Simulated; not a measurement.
# WS2 (Tungstenite) (P6_3/mmc): further runs

Aim: see how the results for WS2 (Tungstenite) move with the level of theory and the settings. Levels: revPBE, LDA, BLYP+D3(BJ), BLYP+D4. Tasks: relaxation of cell and atoms.

Everything below comes from runs of the program. Logs are shortened: lines on timing, memory, paths and dates and some standing lists are left out, and cuts for length are marked.

**1. The crystal as given**

It takes space group P6_3/mmc (No. 194, hexagonal). Conventional cell: a = 3.180 Å, b = 3.180 Å, c = 12.500 Å, α = 90.00°, β = 90.00°, γ = 120.00°. W (site symmetry -6m2) has 6 S at 2.41 Å as nearest neighbours. S (site symmetry 3m) is surrounded by 3 W at 2.41 Å.

**2. Relaxation of cell and atoms, revPBE**

The input, input.yaml:

```yaml
crystal:
  lattice:
    - [3.18, 0.0, 0.0]
    - [-1.59, 2.753960784, 0.0]
    - [0.0, 0.0, 12.5]
  atoms:
    - { symbol: W, position: [0.6666666667, 0.3333333333, 0.75] }
    - { symbol: W, position: [0.3333333333, 0.6666666667, 0.25] }
    - { symbol: S, position: [0.6666666667, 0.3333333333, 0.375] }
    - { symbol: S, position: [0.3333333333, 0.6666666667, 0.875] }
    - { symbol: S, position: [0.6666666667, 0.3333333333, 0.125] }
    - { symbol: S, position: [0.3333333333, 0.6666666667, 0.625] }
hamiltonian:
  xc: revpbe
  pseudopotentials: { kind: paw }
kpoints:
  mp_grid: { grid: [10, 10, 3] }
scf:
  occupations: { method: fermi_dirac, width: 0.05 }
output:
  forces: true
  stress: true
relax:
  f_tol: 0.01
  max_steps: 40
  cell: { stress_tol: 0.05 }
```

Potentials or basis: built-in PAW.

Launch:

```sh
$ dft run input.yaml --threads 2 --pin off --max-ram 5632MiB --backend cpu --events-out ev --progress --plain --runs-dir out
```

Log:

```text
Warning: RAYON_NUM_THREADS=2 ignored (pool sized by the plan → 2); use --threads N
Engine: dft, x86_64-unknown-linux-gnu
Pseudopotentials: kind: paw
Pseudopotential: W, paw, valence charge 14, recommended cutoff 420 eV (normal), W.paw
Pseudopotential: S, paw, valence charge 6, recommended cutoff 420 eV (normal), S.paw
Functional definition: revPBE
  parameter kappa = 1.245
  parameter beta = 0.06672455060314922
  exchange = pbe_x(kappa = kappa, mu = beta*pi^2/3)
  correlation = pbe_c(beta = beta)
Crystal: 6 atoms, lattice volume = 109.470 Å³
Basis set: ecut = 420 eV, 2129 PW (Γ), exchange–correlation on 48×48×180 points (8 copies of the dense FFT grid, shifted against one another)
Bands: 32, of which v1, the nominal top of the filled ones, is band 26 counted from 1 (25 counted from 0)
Symmetry: 24 space group operations
Space group: P63/mmc (ITA 194), of the structure as read, at distance tolerance 4.8e-5 Å
k-points: 28 of 300
Non-local potential: W, projectors of the file, l = 0: 3, l = 1: 2, l = 2: 2, l = 3: 1
Non-local potential: S, projectors of the file, l = 0: 2, l = 1: 2, l = 2: 2
PAW form: soft (Blöchl's): semilocal exchange-correlation on the pseudo side does not see the compensation charge
PAW frozen core: W, regenerated for the run's functional, and the local potential with it (the file was generated under x = pbe(κ = 0.804, μ = 0.2195149727645171), c = pbe(β = 0.06672455060314922))
PAW frozen core: S, regenerated for the run's functional, and the local potential with it (the file was generated under x = pbe(κ = 0.804, μ = 0.2195149727645171), c = pbe(β = 0.06672455060314922))
PAW one-centre angular grid: W, 590 points (default); XC on 64 Gauss nodes
PAW one-centre angular grid: S, 110 points (default); XC on 64 Gauss nodes
Initial density: superposition of atomic densities (neutral atoms: chi_scale 0, normalization atom), corrected by the library's trained network
Initial wavefunctions: pseudopotential atomic-orbital guess
Functional: x = revpbe(κ = 1.245, μ = 0.2195149727645171), c = pbe(β = 0.06672455060314922)
SCF iter   1: F=—  HF=-24410.663911 eV  |F-HF|=—  |Δ(HF+E_count)|=         —  Δρ=5.28e-3  dr2=1.87e-2  ethr=1.77e-3  ⟨swp⟩=6.3  Hψ=4191  notcnv=0
preconditioner: auto → Resta (q_TF=auto, 2.410 Å⁻¹)  ε∞=7.4  [insulator: Δε(μ)=1.150 eV  Ē_g=8.393 eV  σ=0.050 eV  W_gap=1.00  n_scr=26 (ndim 8)  ℏωp=21.3 eV  f_vac=0.025  D(μ)=0.00/eV (n_scr^D=0)  ε∞_Penn≈7.4]
SCF iter   2: F=—  HF=-24410.670926 eV  |F-HF|=—  |Δ(HF+E_count)|=   7.02e-3  Δρ=2.83e-3  dr2=2.51e-3  ethr=3.60e-5  ⟨swp⟩=2.1  Hψ=1537  notcnv=0  defer=7
SCF iter   3: F=—  HF=-24410.676113 eV  |F-HF|=—  |Δ(HF+E_count)|=   5.19e-3  Δρ=1.28e-3  dr2=6.50e-4  ethr=4.83e-6  ⟨swp⟩=2.1  Hψ=1286  notcnv=0  defer=7
SCF iter   4: F=—  HF=-24410.677581 eV  |F-HF|=—  |Δ(HF+E_count)|=   1.47e-3  Δρ=1.09e-4  dr2=2.20e-5  ethr=1.25e-6  ⟨swp⟩=2.0  Hψ=1397  notcnv=0  defer=7
SCF iter   5: F=—  HF=-24410.677631 eV  |F-HF|=—  |Δ(HF+E_count)|=   5.07e-5  Δρ=3.12e-5  dr2=3.20e-6  ethr=4.23e-8  ⟨swp⟩=2.1  Hψ=1395  notcnv=0  defer=7
SCF iter   6: F=—  HF=-24410.677635 eV  |F-HF|=—  |Δ(HF+E_count)|=   4.19e-6  Δρ=9.94e-6  dr2=1.41e-7  ethr=6.16e-9  ⟨swp⟩=2.0  Hψ=1372  notcnv=0  defer=7
SCF iter   7: F=-24410.677636 eV  HF=-24410.677636 eV  |F-HF|=2.13e-8  |Δ(HF+E_count)|=   4.17e-7  Δρ=2.47e-6  dr2=7.43e-9  ethr=1.92e-10  ⟨swp⟩=5.0  Hψ=3308  notcnv=0
SCF 1 converged in 7 iterations: F = -24410.677636 eV  dr2 = 7.43e-9
relax step   1: F+E_penalty+E_count = -24410.67763582 eV  Δ(F+E_penalty+E_count) = +0.000e0 eV  max|allowed force component| = 1.850e-1 eV/Å  Δτ_max = 0.0000 Å  P = +4.248 GPa  Ω = 109.470 Å³  (7 SCF iters, dr2 threshold 1.00e-7 eV, accepted)
[... 20 lines left out ...]
relax step  19: F+E_penalty+E_count = -24410.92422619 eV  Δ(F+E_penalty+E_count) = +1.070e-4 eV  max|allowed force component| = 1.378e-3 eV/Å  Δτ_max = 0.0044 Å  P = -0.000 GPa  Ω = 157.343 Å³  energy of the carried Pulay correction = -1.620e-3 eV  (9 SCF iters, accepted)
[... 11 lines left out ...]
relax step  20: F+E_penalty+E_count = -24410.92596850 eV  Δ(F+E_penalty+E_count) = -1.742e-3 eV  max|allowed force component| = 1.070e-3 eV/Å  Δτ_max = 0.0000 Å  P = -0.004 GPa  Ω = 157.343 Å³  stress off target by 1.50e-2 GPa  SCF on the basis re-selected at this cell (its energy is not comparable with the rows above)  (8 SCF iters)
basis re-selected at this cell: Δ(F+E_penalty+E_count) = -1.742e-3 eV, ΔP = -0.004 GPa vs the last step (what re-selecting the basis moved, of the pressure what is left beyond the Pulay correction that the steps carried, after the strain that the cell walked since its last selection, with what the two solves' SCF thresholds leave and, on support functions, any second-order correction that the steps lacked; it is no measure of the basis error at this ecutwfc). This SCF's stress stands 1.50e-2 GPa from its target on what of the cell is left free (relax.cell.stress_tol is 5.00e-2 GPa) and its largest allowed force component is 1.07e-3 eV/Å (relax.f_tol is 1.00e-2 eV/Å): within both
SCF converged after 8 iterations
Free energy (F): -24410.925969 eV
Harris-Foulkes:  -24410.925969 eV  (|F-HF|=7.28e-12)
Internal energy: -24410.925969 eV  (E = F + TS)
E sigma→0 (E₀):  -24410.925969 eV
Fermi energy:    6.691482 eV
--- Per-component energies (eV) ---
  E_band       = -648.919262
  E_kinetic    = 1327.839294
  E_local      = -7838.520791  (includes V_loc(G=0)·N_el)
  E_nonlocal   = 111.921343
  E_hartree    = 3422.451214
  E_xc         = -923.665580
  E_vxc        = -827.323298  (∫ρ·V_xc dr)
  E_paw        = -19552.884308  (= ΣΔE_a)
  E_vpaw       = -267.737852  (= ΣTr[D̂ρ^β])
  E_aug_tail   = -0.000117  (compensation charges beyond the density's cutoff)
  E_ewald      = -957.931960
  E_core_change = -0.135064  (= ΣΔE_core)
  E_smearing   = -0.000000  (= −TS)
  E_closure    = -0.000000  (closes the sum)
  Σ components = -24410.925969   (vs F -24410.925969, Δ=0.00e0)
--- Forces (eV/Å), atoms counted from 1 ---
  atom   1  W     -0.00000000     0.00000000     0.00000000
  atom   2  W      0.00000000    -0.00000000    -0.00000000
  atom   3  S      0.00000000     0.00000000     0.00106957
  atom   4  S     -0.00000000    -0.00000000     0.00106957
  atom   5  S      0.00000000     0.00000000    -0.00106957
  atom   6  S     -0.00000000    -0.00000000    -0.00106957
  max |Σ_I F_I| component: 3.47e-18 eV/Å
--- Stress (GPa, compression-positive) ---
       -0.013619       0.000000      -0.000000
        0.000000      -0.013619      -0.000000
       -0.000000      -0.000000       0.014964
  P = ⅓ Tr σ = -0.0041 GPa (-0.041 kbar)
--- Relaxed structure (17 steps of the walk, 17 accepted, 3 SCFs on fresh bases) ---
  F+E_penalty+E_count = -24410.92596850 eV   max|allowed force component| = 1.070e-3 eV/Å   (the final SCF, on the basis selected at the relaxed cell)
  cell:  # Å, volume = 157.3429 Å³
    - [3.2048924972272537, 2.7998640679337333e-32, -2.4698603223764682e-33]
    - [-1.6024462486136268, 2.77551831899695, 1.4835585645173126e-32]
    - [-8.702066385758866e-33, 6.173224925222676e-32, 17.68844469791655]
  atoms:
    - { symbol: W, position: [0.6666666666666665, 0.33333333333333326, 0.75] }
    - { symbol: W, position: [0.33333333333333326, 0.6666666666666665, 0.25] }
    - { symbol: S, position: [0.6666666666666665, 0.33333333333333326, 0.3388644349837139] }
    - { symbol: S, position: [0.33333333333333326, 0.6666666666666665, 0.8388644349837138] }
    - { symbol: S, position: [0.6666666666666665, 0.33333333333333326, 0.16113556501628618] }
    - { symbol: S, position: [0.33333333333333326, 0.6666666666666665, 0.6611355650162862] }
```

Run time: 3.1 min. Hardware: 2 threads of Intel Xeon at 2.50GHz (Skylake/Cascade Lake), shared host; peak memory 0.51 GiB.

What came out:

- Free energy: -24410.9260 eV
- Relaxed volume: 26.22 Å³/atom
- Relaxed cell: a = 3.205 Å, b = 3.205 Å, c = 17.688 Å, α = 90.00°, β = 90.00°, γ = 120.00°
- Space group after relaxing (to 0.05 Å): P6_3/mmc (No. 194)
- Energy gained by relaxing: 41.4 meV/atom
- Ionic steps: 20
- Pressure after relaxing: 0.0 GPa
- Band gap on the k mesh: 1.90 eV

Step by step:
| step | energy change (eV) | largest force (eV/Å) | volume (Å³) |
| --- | --- | --- | --- |
| 1 | 0.0000 | 0.1850 | 109.47 |
| 2 | -0.1054 | 0.1271 | 118.84 |
| 3 | -0.1699 | 0.0785 | 122.55 |
| 4 | -0.1980 | 0.1212 | 127.23 |
| 5 | -0.2024 | 0.1454 | 132.98 |
| 6 | -0.2061 | 0.0014 | 131.43 |
| 7 | -0.2234 | 0.0045 | 131.43 |
| 8 | -0.2332 | 0.0076 | 135.61 |
| 9 | -0.2393 | 0.0860 | 141.00 |
| 10 | -0.2417 | 0.0039 | 144.08 |
| 11 | -0.2414 | 0.0502 | 147.72 |
| 12 | -0.2417 | 0.0004 | 147.52 |
| 13 | -0.2418 | 0.0001 | 147.23 |
| 14 | -0.2463 | 0.0004 | 147.23 |
| 15 | -0.2468 | 0.0060 | 149.43 |
| 16 | -0.2467 | 0.0475 | 154.41 |
| 17 | -0.2469 | 0.0092 | 154.83 |
| 18 | -0.2467 | 0.0041 | 156.69 |
| 19 | -0.2466 | 0.0014 | 157.34 |
| 20 | -0.2483 | 0.0011 | 157.34 |

Final structure:
```
W S
1.0
     3.20489    0.00000    0.00000
    -1.60245    2.77552    0.00000
     0.00000    0.00000   17.68844
W S
2 4
Direct
  0.66667 0.33333 0.75000
  0.33333 0.66667 0.25000
  0.66667 0.33333 0.33886
  0.33333 0.66667 0.83886
  0.66667 0.33333 0.16114
  0.33333 0.66667 0.66114
```

Caveat: the volume moved by over 15 %; odd divisions of the mesh miss points on the zone boundary, where band edges often lie, so the gap on the mesh can be too wide; the plane-wave basis is chosen anew once the cell has moved, so the energies of steps on either side of that aren't comparable; spin-orbit coupling is left out, which moves the levels of the heavy elements; this functional lacks dispersion, which binds the layers, so the pressure and a relaxed spacing across them are unreliable, and here the layers came unbound; the volume moved by +44 % from the deposited cell, more than functionals usually miss; the PAW data sets come from PBE, with cores solved anew for the run's functional, which leaves a small shift of forces and pressure.

**3. Relaxation of cell and atoms, LDA**

Changes to input.yaml since step 2:

```diff
@@ -13,3 +13,3 @@
 hamiltonian:
-  xc: revpbe
+  xc: lda
   pseudopotentials: { kind: paw }
@@ -22,2 +22,6 @@
   stress: true
+  write_density: true
+  write_potential: true
+  elf: true
+  volumetric_format: npy
 relax:
```

Potentials or basis: built-in PAW.

Launch:

```sh
$ dft run input.yaml --threads 2 --pin off --max-ram 5632MiB --backend cpu --events-out ev --progress --plain --runs-dir out
```

Run time: 46 s. Hardware: 2 threads of Intel Xeon at 2.50GHz (Skylake/Cascade Lake), shared host; peak memory 0.45 GiB.

The run converged. Its results:

- Free energy: -23743.3813 eV
- Relaxed volume: 17.16 Å³/atom
- Relaxed cell: a = 3.127 Å, b = 3.127 Å, c = 12.159 Å, α = 90.00°, β = 90.00°, γ = 120.00°
- Space group after relaxing (to 0.05 Å): P6_3/mmc (No. 194)
- Energy gained by relaxing: 14.2 meV/atom
- Ionic steps: 6
- Pressure after relaxing: 0.0 GPa
- Band gap on the k mesh: 0.90 eV, indirect (least direct gap 2.21 eV)

Step by step:
| step | energy change (eV) | largest force (eV/Å) | volume (Å³) |
| --- | --- | --- | --- |
| 1 | 0.0000 | 0.3580 | 109.47 |
| 2 | -0.0824 | 0.1464 | 103.95 |
| 3 | -0.0857 | 0.0292 | 102.67 |
| 4 | -0.0858 | 0.0090 | 103.01 |
| 5 | -0.0858 | 0.0001 | 102.96 |
| 6 | -0.0849 | 0.0001 | 102.96 |

Final structure:
```xyz
6
Lattice="3.1268 0.0000 0.0000 -1.5634 2.7079 0.0000 0.0000 0.0000 12.1594" Properties=species:S:1:pos:R:3 pbc="T T T"
W     1.5634    0.9026    9.1195
W     0.0000    1.8053    3.0398
S     1.5634    0.9026    4.6018
S     0.0000    1.8053   10.6815
S     1.5634    0.9026    1.4778
S     0.0000    1.8053    7.5575
```

Levels at points of the mesh, in eV from the valence-band top:
| k point | band 22 | band 23 | band 24 | band 25 | band 26 | band 27 | band 28 | band 29 | band 30 | band 31 |
| --- | --- | --- | --- | --- | --- | --- | --- | --- | --- | --- |
| (0.00, 0.00, 0.00) | -2.25 | -2.25 | -1.45 | -1.40 | 0.00 | 2.31 | 2.31 | 2.32 | 2.32 | 2.39 |
| (0.00, -0.50, 0.00) | -2.80 | -1.98 | -1.79 | -1.74 | -1.59 | 2.32 | 2.37 | 2.54 | 2.93 | 3.03 |

Caveat: odd divisions of the mesh miss points on the zone boundary, where band edges often lie, so the gap on the mesh can be too wide; the plane-wave basis is chosen anew once the cell has moved, so the energies of steps on either side of that aren't comparable; spin-orbit coupling is left out, which moves the levels of the heavy elements; the PAW data sets come from PBE, with cores solved anew for the run's functional, which leaves a small shift of forces and pressure. Zero-point motion and thermal expansion aren't in these numbers.

**4. Relaxation of cell and atoms, BLYP+D3(BJ)**

Changes to input.yaml since step 3:

```diff
@@ -13,4 +13,5 @@
 hamiltonian:
-  xc: lda
+  xc: blyp
   pseudopotentials: { kind: paw }
+  dispersion: d3bj
 kpoints:
@@ -22,6 +23,2 @@
   stress: true
-  write_density: true
-  write_potential: true
-  elf: true
-  volumetric_format: npy
 relax:
```

Launch:

```sh
$ dft run input.yaml --threads 2 --pin off --max-ram 5632MiB --backend cpu --events-out ev --progress --plain --runs-dir out
```

It took 37 s on 2 threads of Intel Xeon at 2.50GHz (Skylake/Cascade Lake), shared host; peak memory 0.46 GiB.

The run converged. Its results:

```
Free energy                            : -24454.4266 eV
Relaxed volume                         : 17.28 Å³/atom
Relaxed cell                           : a = 3.181 Å, b = 3.181 Å, c = 11.830 Å, α = 90.00°, β = 90.00°, γ = 120.00°
Space group after relaxing (to 0.05 Å) : P6_3/mmc (No. 194)
Energy gained by relaxing              : 19.4 meV/atom
Ionic steps                            : 6
Pressure after relaxing                : 0.0 GPa
Band gap on the k mesh                 : 0.84 eV
```

The path:
```
step  energy change (eV)  largest force (eV/Å)  volume (Å³)
   1              0.0000                0.5409       109.47
   2             -0.1014                0.2852       103.03
   3             -0.1162                0.0811       103.96
   4             -0.1171                0.0162       103.70
   5             -0.1171                0.0001       103.67
   6             -0.1165                0.0000       103.67
```

Final structure:
```yaml
crystal:
  lattice:
    - [3.18104, 0.00000, 0.00000]
    - [-1.59052, 2.75486, 0.00000]
    - [0.00000, 0.00000, 11.83003]
  atoms:
    - { symbol: W, position: [0.66667, 0.33333, 0.75000] }
    - { symbol: W, position: [0.33333, 0.66667, 0.25000] }
    - { symbol: S, position: [0.66667, 0.33333, 0.38331] }
    - { symbol: S, position: [0.33333, 0.66667, 0.88331] }
    - { symbol: S, position: [0.66667, 0.33333, 0.11669] }
    - { symbol: S, position: [0.33333, 0.66667, 0.61669] }
```

Caveat: odd divisions of the mesh miss points on the zone boundary, where band edges often lie, so the gap on the mesh can be too wide; the plane-wave basis is chosen anew once the cell has moved, so the energies of steps on either side of that aren't comparable; spin-orbit coupling is left out, which moves the levels of the heavy elements; the PAW data sets come from PBE, with cores solved anew for the run's functional, which leaves a small shift of forces and pressure.

**5. Relaxation of cell and atoms, BLYP+D4**

Changes to input.yaml since step 4:

```diff
@@ -15,3 +15,3 @@
   pseudopotentials: { kind: paw }
-  dispersion: d3bj
+  dispersion: d4
 kpoints:
```

Launch:

```sh
$ dft run input.yaml --threads 2 --pin off --max-ram 5632MiB --backend cpu --events-out ev --progress --plain --runs-dir out
```

It took 39 s on 2 threads of Intel Xeon at 2.50GHz (Skylake/Cascade Lake), shared host; peak memory 0.46 GiB.

The run converged. Its results:

```
Free energy                            : -24453.7776 eV
Relaxed volume                         : 17.64 Å³/atom
Relaxed cell                           : a = 3.193 Å, b = 3.193 Å, c = 11.982 Å, α = 90.00°, β = 90.00°, γ = 120.00°
Space group after relaxing (to 0.05 Å) : P6_3/mmc (No. 194)
Energy gained by relaxing              : 12.9 meV/atom
Ionic steps                            : 6
Pressure after relaxing                : 0.0 GPa
Band gap on the k mesh                 : 0.91 eV
```

Step by step:
| step | energy change (eV) | largest force (eV/Å) | volume (Å³) |
| --- | --- | --- | --- |
| 1 | 0.0000 | 0.5458 | 109.47 |
| 2 | -0.0653 | 0.2909 | 104.37 |
| 3 | -0.0772 | 0.0125 | 106.26 |
| 4 | -0.0776 | 0.0171 | 105.97 |
| 5 | -0.0777 | 0.0005 | 105.82 |
| 6 | -0.0773 | 0.0005 | 105.82 |

Final structure:
```xyz
6
Lattice="3.1934 0.0000 0.0000 -1.5967 2.7656 0.0000 0.0000 0.0000 11.9823" Properties=species:S:1:pos:R:3 pbc="T T T"
W     1.5967    0.9219    8.9867
W     0.0000    1.8437    2.9956
S     1.5967    0.9219    4.5724
S     0.0000    1.8437   10.5636
S     1.5967    0.9219    1.4187
S     0.0000    1.8437    7.4098
```

Caveat: odd divisions of the mesh miss points on the zone boundary, where band edges often lie, so the gap on the mesh can be too wide; the plane-wave basis is chosen anew once the cell has moved, so the energies of steps on either side of that aren't comparable; spin-orbit coupling is left out, which moves the levels of the heavy elements; the PAW data sets come from PBE, with cores solved anew for the run's functional, which leaves a small shift of forces and pressure.

**6. Summary**

| level | gap on the mesh (eV) | pressure (GPa) | relaxed volume (Å³/atom) |
| --- | --- | --- | --- |
| revPBE | 1.90 | 0.0 | 26.22 |
| LDA | 0.90 | 0.0 | 17.16 |
| BLYP+D3(BJ) | 0.84 | 0.0 | 17.28 |
| BLYP+D4 | 0.91 | 0.0 | 17.64 |

Alike in all rows: task relaxation of cell and atoms; potentials or basis built-in PAW; no spin polarisation; cell relaxed; k mesh 10 × 10 × 3; cutoff (eV) 420; smearing fermi-dirac 0.05 eV.

Caveats: odd divisions of the mesh miss points on the zone boundary, where band edges often lie, so the gap on the mesh can be too wide; the plane-wave basis is chosen anew once the cell has moved, so the energies of steps on either side of that aren't comparable; spin-orbit coupling is left out, which moves the levels of the heavy elements; the PAW data sets come from PBE, with cores solved anew for the run's functional, which leaves a small shift of forces and pressure; the volume moved by over 15 % (some runs); this functional lacks dispersion, which binds the layers, so the pressure and a relaxed spacing across them are unreliable, and here the layers came unbound (some runs); the volume moved by +44 % from the deposited cell, more than functionals usually miss (some runs).

Absolute energies hang on the potentials; compare differences alone.
